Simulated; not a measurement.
Input and command of a plane-wave DFT calculation:

```yaml
crystal:
  lattice:
    - [3.9748989536, 0.0, 0.0]
    - [-1.9874494768, 3.4423634713, 0.0]
    - [0.0, 0.0, 4.9060444288]
  atoms:
    - { symbol: Al, position: [0.3333333333, 0.6666666667, 0.1925788628] }
    - { symbol: Al, position: [0.6666666667, 0.3333333333, 0.8074211372] }
    - { symbol: Ni, position: [0.3333333333, 0.6666666667, 0.7792608548] }
    - { symbol: Ni, position: [0.6666666667, 0.3333333333, 0.3124627336] }
    - { symbol: Ni, position: [0.0, 0.0, 0.5] }
    - { symbol: Ni, position: [0.0, 0.0, 0.0] }
basis:
  ecutwfc: 420
kpoints:
  mp_grid: { grid: [12, 12, 10] }
hamiltonian:
  xc: pbesol
scf:
  occupations: { method: gaussian, width: 0.15 }
output:
  forces: true
  stress: true
  eigenvalues: true
```

```bash
dft run input.yaml --threads 2 --pin off --max-ram 5120MiB --backend cpu --events-out ev --progress --plain --runs-dir out
```

Processor: Intel(R) Xeon(R) Processor @ 2.50GHz (Skylake/Cascade Lake), 2 threads, on a host shared with other jobs.

Task: How long does it run, and how much memory does it take?

Result: About 42 s on 2 threads of Intel(R) Xeon(R) Processor @ 2.50GHz (Skylake/Cascade Lake), with other jobs on the host, peak memory 0.63 GiB. It solves 47 bands at 162 k points (the mesh reduced by symmetry) with about 1337 plane waves, in 8 SCF iterations.
